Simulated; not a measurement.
## CoPd: equation of state with LDA

Crystal: CoPd.

```
Pd Co
1.0
     1.34593    0.77707    4.29392
    -1.34593    0.77707    4.29392
     0.00000   -1.55415    4.29392
Pd Co
1 1
Direct
  0.50000 0.50000 0.50000
  0.00000 0.00000 0.00000
```

The cell comes from a database or a generator and needn't be the stable form of this composition.

```yaml
Program: an electronic-structure code
Task: equation of state
Functional: LDA
Potentials_or_basis: built-in PAW
Cutoff: 420 eV
Density_cutoff: 1680 eV
k_mesh: 11 × 11 × 11
Occupations: fermi-dirac, width 0.05 eV
Spin: collinear spin, ferromagnetic start
Starting_moments: "[0.0, 2.0] μB"
```

| Property | Result |
| --- | --- |
| Equilibrium volume | 12.38 Å³/atom (rough: see the caveat) |
| Bulk modulus at fixed shape and positions | 236 GPa (rough) |

Energy against volume, from the lowest point:
| volume (Å³/atom) | energy (meV/atom) |
| --- | --- |
| 12.665 | 0.00 |
| 12.934 | 12.26 |
| 13.203 | 31.10 |
| 13.473 | 55.72 |
| 13.742 | 85.40 |
| 14.012 | 119.51 |
| 14.281 | 157.45 |

All runs of the series together: 77 s on 2 threads of Arm Neoverse V1, with other jobs on the host.

Caveat: the minimum lies near or beyond the end of the volumes run; the cell was scaled at fixed shape and fractional positions, which overstates the stiffness of a crystal with free parameters, most of all of layers and chains.
